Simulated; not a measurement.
A 4-atom cell of NaCoO2 (R-3m) from a materials database, relaxed with r2SCAN. It is trigonal, R-3m (No. 166); conventional cell a = 2.882 Å, c = 15.481 Å, 9.28 Å³ an atom. Na is surrounded by 6 O at 2.31 Å; Co is surrounded by 6 O at 1.93 Å; O is surrounded by 3 Co at 1.93 Å and 3 Na at 2.31 Å.

The axes x, y and z are those of this cell:
```yaml
crystal:
  lattice:
    - [1.44075, 0.83182, 5.16018]
    - [-1.44075, 0.83182, 5.16018]
    - [0.00000, -1.66364, 5.16018]
  atoms:
    - { symbol: Na, position: [0.00000, 0.00000, 0.00000] }
    - { symbol: Co, position: [0.50000, 0.50000, 0.50000] }
    - { symbol: O, position: [0.23018, 0.23018, 0.23018] }
    - { symbol: O, position: [0.76982, 0.76982, 0.76982] }
```

Unstrained: With PBE the valence top lies at k = (0.370, 0.370, -0.458) and the conduction bottom at k = (0.240, 0.240, -0.495), 0.981 eV higher; the smallest vertical gap, at k = (0.240, 0.240, -0.495), is 1.054 eV. The r2SCAN gap is indirect, 1.774 eV (k = (0.370, 0.370, -0.458) to k = (0.240, 0.240, -0.495)), below the direct gap of 1.881 eV at k = (0.240, 0.240, -0.495). HSE06 gives an indirect gap of 4.098 eV, from k = (0.370, 0.370, -0.458) to k = (0.240, 0.240, -0.495); the least direct gap is 4.239 eV at k = (1/4, 1/4, -1/2). Meshes: PBE 10×10×10, r2SCAN 10×10×10, HSE06 8×8×8. Strains are changes of length per length. After each strain the atoms were relaxed again with r2SCAN in this cell and within any symmetry left, so distortions that break it or need a larger cell weren't tested; points keep the names that they have in the unstrained zone. Calculated for a static, non-magnetic cell.

(1) Estimate what isotropic -3.68 % on every length does to the gap.

(2) Apply uniaxial -2.83 % along x, other directions held. How far does the gap move, against the unstrained cell?

(3) Apply isotropic +1.24 % on every length. How far does the gap move, against the unstrained cell?

(4) Estimate what uniaxial -4.18 % along z, other directions held does to the gap.

(5) Order the strained cells by their HSE06 gap, smallest first.
A. uniaxial -2.83 % along x, other directions held
B. isotropic +1.24 % on every length
C. uniaxial -4.18 % along z, other directions held

Results:

(1) PBE: the gap goes from 0.981 to 1.199 eV (+0.218 eV); the edges go from (0.370, 0.370, -0.458) → (0.240, 0.240, -0.495) to (0.339, 0.339, -0.464) → (1/4, 1/4, -0.495). r2SCAN: the gap goes from 1.774 to 2.001 eV (+0.227 eV); the edges go from (0.370, 0.370, -0.458) → (0.240, 0.240, -0.495) to (0.339, 0.339, -0.464) → (1/4, 1/4, -0.495). The r2SCAN energy rises by 65.2 meV an atom.

(2) PBE: the gap goes from 0.981 to 0.990 eV (+0.009 eV); the edges go from (0.370, 0.370, -0.458) → (0.240, 0.240, -0.495) to (1/3, -0.464, 0.359) → (0.247, 0.247, -0.490). r2SCAN: the gap goes from 1.774 to 1.793 eV (+0.019 eV); the edges go from (0.370, 0.370, -0.458) → (0.240, 0.240, -0.495) to (1/3, -0.464, 0.359) → (0.247, 0.247, -0.490). HSE06: the gap goes from 4.098 to 4.134 eV (+0.036 eV); the edges go from (0.370, 0.370, -0.458) → (0.240, 0.240, -0.495) to (1/3, -0.464, 0.359) → (0.247, 0.247, -0.490). The r2SCAN energy rises by 8.8 meV an atom.

(3) PBE: the gap goes from 0.981 to 0.911 eV (-0.070 eV); the edges go from (0.370, 0.370, -0.458) → (0.240, 0.240, -0.495) to (3/8, 0.380, -0.458) → (0.237, 0.237, -0.495). r2SCAN: the gap goes from 1.774 to 1.702 eV (-0.072 eV); the edges go from (0.370, 0.370, -0.458) → (0.240, 0.240, -0.495) to (3/8, 0.380, -0.458) → (0.237, 0.237, -0.495). HSE06: the gap goes from 4.098 to 4.014 eV (-0.084 eV); the edges go from (0.370, 0.370, -0.458) → (0.240, 0.240, -0.495) to (3/8, 0.380, -0.458) → (0.237, 0.237, -0.495). The r2SCAN energy rises by 6.3 meV an atom.

(4) PBE: the gap goes from 0.981 to 1.022 eV (+0.041 eV); the edges go from (0.370, 0.370, -0.458) → (0.240, 0.240, -0.495) to (0.365, 0.365, -0.469) → (0.234, 0.234, -0.495). r2SCAN: the gap goes from 1.774 to 1.796 eV (+0.022 eV); the edges go from (0.370, 0.370, -0.458) → (0.240, 0.240, -0.495) to (0.365, 0.365, -0.469) → (0.234, 0.234, -0.495). HSE06: the gap goes from 4.098 to 4.116 eV (+0.018 eV); the edges go from (0.370, 0.370, -0.458) → (0.240, 0.240, -0.495) to (0.365, 0.365, -0.469) → (0.234, 0.234, -0.495). The r2SCAN energy rises by 13.1 meV an atom.

(5) B (4.01 eV), C (4.12 eV), A (4.13 eV).

Where an edge lies off the special points, it is a point of the mesh or the k point where a search put PBE's edge or least direct gap, reused for the other functionals, whose own edges may lie a little apart.

Coordinates of k points refer to the reciprocal vectors of the primitive cell of the runs.

Wall-clock times with 4 atoms in the input: PBE single point (5 runs), 1.9 to 4.1 s each; r2SCAN single point (5 runs), 4.7 to 11 s each; HSE06 single point (4 runs), 2.8 to 3.6 min each. They ran on 4 threads of Arm Neoverse V1. Launch command: `dft run input.yaml --threads 4 --pin off --max-ram 4608MiB --backend cpu --events-out ev --progress --plain --runs-dir out`. Each time covers all that its run computed. The hosts were shared, and the program was a development build.
